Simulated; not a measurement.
# NbInO4: relaxing the atoms in a fixed cell

Wanted: the geometry at rest of NbInO4 (a database structure at a slightly changed volume), relaxing the atoms in a fixed cell, and its electronic structure there.

All numbers below are computed with an electronic-structure code (DFT, r2SCAN, no spin polarisation, plane waves, PAW).

### Step 1. The structure

The structure is monoclinic, space group P2/c (No. 13). Conventional cell: a = 4.898 Å, b = 5.846 Å, c = 5.211 Å, α = 90.00°, β = 91.13°, γ = 90.00°. Around In (site symmetry 2) lie 6 O at 2.13 to 2.26 Å. Nb (site symmetry 2) is surrounded by 6 O at 1.90 to 2.17 Å. O (site symmetry 1) has 1 Nb at 1.90 Å and 2 In at 2.18 to 2.26 Å as nearest neighbours. O (site symmetry 1) has 2 Nb at 2.01 to 2.17 Å and 1 In at 2.13 Å as nearest neighbours.

In its conventional cell, by symmetry (the run takes the cell typed in the input):

```cif
data_structure
_symmetry_space_group_name_H-M 'P2/c'
_symmetry_Int_Tables_number 13
_cell_length_a 4.8982
_cell_length_b 5.8457
_cell_length_c 5.2107
_cell_angle_alpha 90.000
_cell_angle_beta 91.130
_cell_angle_gamma 90.000
_cell_volume 149.17
loop_
_atom_site_label
_atom_site_type_symbol
_atom_site_symmetry_multiplicity
_atom_site_Wyckoff_symbol
_atom_site_fract_x
_atom_site_fract_y
_atom_site_fract_z
_atom_site_occupancy
In1 In 2 f 0.50000 0.68250 0.25000 1
Nb1 Nb 2 e 0.00000 0.17790 0.25000 1
O1 O 4 g 0.26000 0.61800 0.90100 1
O2 O 4 g 0.21700 0.89800 0.43800 1
```

It starts from an earlier solution of the starting cell (checkpoint.read).

### Step 2. The relaxation

Input file input.yaml:

```yaml
crystal:
  lattice:
    - [5.210678, 0.0, 0.0]
    - [0.0, 5.845704, 0.0]
    - [-0.096596, 0.0, 4.897227]
  atoms:
    - { symbol: In, position: [0.25, 0.3175, 0.5] }
    - { symbol: In, position: [0.75, 0.6825, 0.5] }
    - { symbol: Nb, position: [0.25, 0.8221, 0.0] }
    - { symbol: Nb, position: [0.75, 0.1779, 0.0] }
    - { symbol: O, position: [0.901, 0.382, 0.26] }
    - { symbol: O, position: [0.599, 0.382, 0.74] }
    - { symbol: O, position: [0.099, 0.618, 0.74] }
    - { symbol: O, position: [0.401, 0.618, 0.26] }
    - { symbol: O, position: [0.438, 0.102, 0.217] }
    - { symbol: O, position: [0.062, 0.102, 0.783] }
    - { symbol: O, position: [0.562, 0.898, 0.783] }
    - { symbol: O, position: [0.938, 0.898, 0.217] }
  symmetry: { tolerance: 0.0003 }
kpoints:
  mp_grid: { grid: [4, 3, 4], shift: [0, 0, 0] }
magnetization:
  spin_polarized: false
scf:
  occupations: { method: cold, width: 0.0458 }
  lower_state_search: "off"
hamiltonian:
  pseudopotentials: { kind: paw }
  xc: r2scan
basis:
  ecutwfc: 500
  fft_grid_basis: typed
relax:
  max_steps: 80
output:
  forces: true
  stress: true
  eigenvalues: true
  bader: true
  populations: true
  elf: true
  write_potential: true
  volumetric_format: npy
  dos:
    e_range: [-12, 8]
    de: 0.05
    projected: { site_lists: { In: [In], Nb: [Nb], O: [O] } }
  write_density: true
checkpoint:
  read: saved_state
```

Command:

```sh
> dft run input.yaml --threads 2 --pin off --max-ram 3584MiB --backend cpu --events-out ev --progress --plain --runs-dir out
```

The log of the run, shortened:

```text
Warning: output.stress: scf.convergence.dr2_threshold = 1e-7 eV (the SCF's general default) is looser than the 1.2e-9 eV advised for a printed stress (1e-10 eV for each atom of the cell: 12). What an SCF threshold leaves in a stress goes as its square root, and in the free energy as the [...]
Warning: RAYON_NUM_THREADS=2 ignored (pool sized by the plan → 2); use --threads N
[...]
Pseudopotentials: kind: paw
Pseudopotential: In, paw, valence charge 13, recommended cutoff 500 eV (meta_gga), In.paw
Pseudopotential: Nb, paw, valence charge 13, recommended cutoff 500 eV (meta_gga), Nb.paw
Pseudopotential: O, paw, valence charge 6, recommended cutoff 500 eV (meta_gga), O.paw
Functional definition: r2SCAN
[...]
Crystal: 12 atoms, lattice volume = 149.170 Å³
Basis set: ecut = 500 eV, 3773 PW (Γ), exchange–correlation on 160×180×144 points (64 copies of the dense FFT grid, shifted against one another)
Bands: 62, of which v1, the nominal top of the filled ones, is band 50 counted from 1 (49 counted from 0)
Symmetry: 4 space group operations
Space group: P2/c (ITA 13), of the structure as read, at distance tolerance 1.6e-3 Å
k-points: 20 of 48
[...]
SCF iter   1: F=—  HF=-24908.782656 eV  |F-HF|=—  |Δ(HF+E_count)|=         —  Δρ=7.66e-4  dr2=2.75e-4  dr2_τ=8.99e-4  ethr=2.93e-7  ⟨swp⟩=3.0  Hψ=8080  notcnv=0
[...]
relax step   1: F+E_penalty+E_count = -24908.78536089 eV  Δ(F+E_penalty+E_count) = +0.000e0 eV  max|allowed force component| = 4.012e-1 eV/Å  Δτ_max = 0.0000 Å  (5 SCF iters, accepted)
[...]
relax step   3: F+E_penalty+E_count = -24908.82204529 eV  Δ(F+E_penalty+E_count) = -1.150e-3 eV  max|allowed force component| = 3.233e-2 eV/Å  Δτ_max = 0.0094 Å  (6 SCF iters, dr2 threshold 2.06e-7 eV, accepted)
[...]
relax step   4: F+E_penalty+E_count = -24908.82246364 eV  Δ(F+E_penalty+E_count) = -4.183e-4 eV  max|allowed force component| = 1.098e-2 eV/Å  Δτ_max = 0.0033 Å  (5 SCF iters, accepted)
SCF iter   1: F=—  HF=-24908.822479 eV  |F-HF|=—  |Δ(HF+E_count)|=         —  Δρ=1.99e-4  dr2=5.00e-5  dr2_τ=7.63e-4  ethr=3.56e-7  ⟨swp⟩=2.0  Hψ=2458  notcnv=0
```

### Step 3. More of the same log

The log, continued, shortened:

```text
[...]
SCF iter   2: F=—  HF=-24908.822499 eV  |F-HF|=—  |Δ(HF+E_count)|=   2.02e-5  S|Δr|=    0.00e0  Δρ=1.04e-4  dr2=1.26e-5  dr2_τ=1.30e-6  ethr=5.00e-8  ⟨swp⟩=2.0  Hψ=2280  notcnv=0
[...]
relax step   5: F+E_penalty+E_count = -24908.82249768 eV  Δ(F+E_penalty+E_count) = -3.404e-5 eV  max|allowed force component| = 1.737e-2 eV/Å  Δτ_max = 0.0015 Å  (5 SCF iters, accepted)
[...]
relax step   6: F+E_penalty+E_count = -24908.82250430 eV  Δ(F+E_penalty+E_count) = -6.624e-6 eV  max|allowed force component| = 5.849e-3 eV/Å  Δτ_max = 0.0009 Å  (4 SCF iters, accepted)
[...]
SCF iter   2: F=-24908.822504 eV  HF=-24908.822504 eV  |F-HF|=7.28e-10  |Δ(HF+E_count)|=   7.96e-9  S|Δr|=    0.00e0  Δρ=3.18e-6  dr2=1.53e-8  dr2_τ=3.80e-9  ethr=9.70e-11  ⟨swp⟩=8.0  Hψ=7207  notcnv=0
[...]
SCF converged after 2 iterations
[...]
    - { symbol: O, position: [0.9378810491562052, 0.8945198040909462, 0.21214239443550173] }
--- Löwdin populations: 12 sites ---
  site symbol       q [e]
     0     In     11.7366
     1     In     11.7366
     2     Nb     11.2849
     3     Nb     11.2849
     4      O      6.6696
     5      O      6.6696
     6      O      6.6696
     7      O      6.6696
     8      O      6.7122
     9      O      6.7122
    10      O      6.7122
    11      O      6.7122
  spilling = 0.004298 (of n_electrons = 100.000000)
--- Bader charges: 12 sites ---
  site symbol  charge [e]  shift [e]
     0     In      2.0399     0.0012
     1     In      2.0399     0.0012
     2     Nb      2.8803     0.0043
     3     Nb      2.8803     0.0043
     4      O     -1.2072     0.0017
     5      O     -1.2072     0.0017
     6      O     -1.2072     0.0017
     7      O     -1.2072     0.0017
     8      O     -1.2529     0.0010
     9      O     -1.2529     0.0010
    10      O     -1.2529     0.0010
    11      O     -1.2529     0.0010
  estimated error of the sums over rays = 2.5e-4 e
```

Run time: 2.6 min. Hardware: 2 threads of Arm Neoverse V1, shared host; peak memory 0.88 GiB.

Step by step:

```
step  energy from step 1 (eV/cell)  largest force component (eV/Å)
   1                        0.0000                          0.4012
   2                       -0.0355                          0.0573
   3                       -0.0367                          0.0323
   4                       -0.0371                          0.0110
   5                       -0.0371                          0.0174
   6                       -0.0371                          0.0058
```

Step 1 is the start.

The largest move, 0.03 Å, is shared by several atoms, O9 among them.

### Step 4. Density of states

States per cell by energy window, from dos.tsv and pdos.tsv (tetrahedra; eV from the Fermi level):

```
from    to  total  In s  Nb d    O p
-8.0  -7.0   2.59  0.48  0.39   1.61
-7.0  -6.0   4.46  0.29  0.86   2.91
-6.0  -5.0   7.54  0.10  1.44   5.30
-5.0  -4.0   9.01  0.07  1.24   6.93
-4.0  -3.0  10.60  0.06  0.70   9.19
-3.0  -2.0  12.90  0.02  0.33  12.09
-2.0  -1.0   0.90  0.00  0.01   0.88
-1.0   0.0   0.00  0.00  0.00   0.00
 0.0   1.0   0.00  0.00  0.00   0.00
 1.0   2.0   0.34  0.06  0.21   0.04
 2.0   3.0   8.02  0.56  5.41   1.48
 3.0   4.0   4.27  0.21  2.55   1.11
 4.0   5.0   2.36  0.64  0.65   0.59
 5.0   6.0   2.49  0.31  0.98   0.50
```

On the mesh the valence top lies at -1.88 eV and the conduction bottom at 1.82 eV on this scale.

### Step 5. Atomic charges

By element, from the tables in the log (a charge is positive for electrons lost): Löwdin charges also hold the electrons that the projection spills.

```
element  atoms  Bader charge (e)  Bader volume (Å³)  Löwdin charge (e)
     In      2             +2.04               11.8              +1.26
     Nb      2             +2.88                9.2              +1.72
      O      8    -1.25 to -1.21       13.3 to 13.5     -0.71 to -0.67
```

The Löwdin projection spills 0.4 % of the electrons and depends on the orbitals chosen; where it disagrees with Bader's partition, neither is an observable.

### Step 6. Fields in real space

Maps in the plane spanned by a and c at height 0.623 along b (axes of the input's cell), one cell: a runs left to right (16 points from zero), c bottom to top (15 points), 91° apart. These are the smooth PAW fields, not the true ones near the nuclei.

Valence density. Values in e/Å³, 15 rows by 16 columns:
```
0.22 0.40 0.48 0.40 0.26 0.16 0.09 0.06 0.05 0.04 0.03 0.02 0.02 0.02 0.04 0.09
0.68 1.54 1.79 1.03 0.42 0.17 0.07 0.05 0.05 0.05 0.05 0.04 0.03 0.04 0.08 0.23
1.87 5.14 5.64 2.64 0.71 0.20 0.07 0.05 0.06 0.07 0.08 0.08 0.07 0.07 0.14 0.47
2.79 6.77 7.28 3.59 0.81 0.20 0.07 0.05 0.07 0.10 0.13 0.16 0.18 0.17 0.23 0.66
1.78 4.36 4.68 2.04 0.54 0.15 0.06 0.05 0.07 0.13 0.28 0.56 0.77 0.58 0.38 0.58
0.69 1.16 1.17 0.63 0.24 0.10 0.05 0.05 0.09 0.22 0.75 2.31 3.46 2.38 0.84 0.44
0.27 0.29 0.27 0.19 0.11 0.09 0.09 0.10 0.13 0.34 1.57 5.14 7.74 5.19 1.62 0.40
0.13 0.10 0.09 0.09 0.11 0.19 0.27 0.29 0.27 0.40 1.62 5.19 7.74 5.14 1.57 0.34
0.09 0.05 0.05 0.10 0.24 0.63 1.17 1.16 0.69 0.44 0.84 2.38 3.46 2.31 0.75 0.22
0.07 0.05 0.06 0.15 0.54 2.04 4.68 4.36 1.78 0.58 0.38 0.58 0.77 0.56 0.28 0.13
0.07 0.05 0.07 0.20 0.81 3.59 7.28 6.77 2.79 0.66 0.23 0.17 0.18 0.16 0.13 0.10
0.06 0.05 0.07 0.20 0.71 2.64 5.64 5.14 1.87 0.47 0.14 0.07 0.07 0.08 0.08 0.07
0.05 0.05 0.07 0.17 0.42 1.03 1.79 1.54 0.68 0.23 0.08 0.04 0.03 0.04 0.05 0.05
0.05 0.06 0.09 0.16 0.26 0.40 0.48 0.40 0.22 0.09 0.04 0.02 0.02 0.02 0.03 0.04
0.08 0.13 0.18 0.21 0.23 0.21 0.18 0.13 0.08 0.05 0.03 0.02 0.02 0.02 0.03 0.05
```

ELF. Ten even steps from '0' (0.01) to '9' (0.84):
```
6863100000000002
9998510000000016
9879840000000028
9439950000001028
9889830000122215
7998510001221121
2663000101200021
0100036621200021
0001589971211221
0003898895122210
0005993498201000
0004897898200000
0001589996100000
0000136862000000
1210001210000000
```

Atoms within 0.2 Å of the plane, in fractions of a and c: O at (0.10, 0.74), O at (0.40, 0.26).

Along short contacts, where the density is least:

```
contact  length (Å)  minimum at (fraction)  density (e/Å³)   ELF
 Nb3–O7       1.893   deep in a PAW sphere               –     –
 In1–O9       2.140                   0.50           0.521  0.15
```

```
fraction  Nb3–O7  In1–O9
     0.2    5.06    6.47
     0.3    3.68    2.76
     0.4    1.94    0.94
     0.5    1.13   0.521
     0.6    1.34   0.737
     0.7    2.56    1.65
     0.8    4.93    3.96
```

(Smooth valence density in e/Å³ at fractions of each contact.)

### Step 7. Outcome

| quantity | value |
| --- | --- |
| moves | 5 |
| energy gained | 3.1 meV/atom |
| largest move | 0.03 Å (O) |
| space group (0.01 Å), before / after | P2/c / P2/c |
| pressure left in the fixed cell | -4.8 GPa |
| gap (mesh) | 3.70 eV, indirect |
| least direct gap | 3.84 eV |
| Bader charges | In +2.04, Nb +2.88, O -1.25 to -1.21 e |

In words: In the fixed cell the largest move of an atom is 0.03 Å; the energy fell by 3.1 meV per atom. The fixed cell still holds a mean pressure of -4.8 GPa, so it would shrink if let free. The run held to 4 symmetry operations, so a lower structure without them is not ruled out. There is a gap of 3.70 eV, with the least direct gap at 3.84 eV; within 0.7 eV of the edges the states project mainly on O p (95 %) below and Nb d (64 %), In s (14 %) and O p (14 %) above. A semilocal functional usually gives too small a gap. Nb loses most charge (+2.88 e on average) and O gains most (-1.23 e).

Limits of this run: the SCF threshold is loose for a stress.
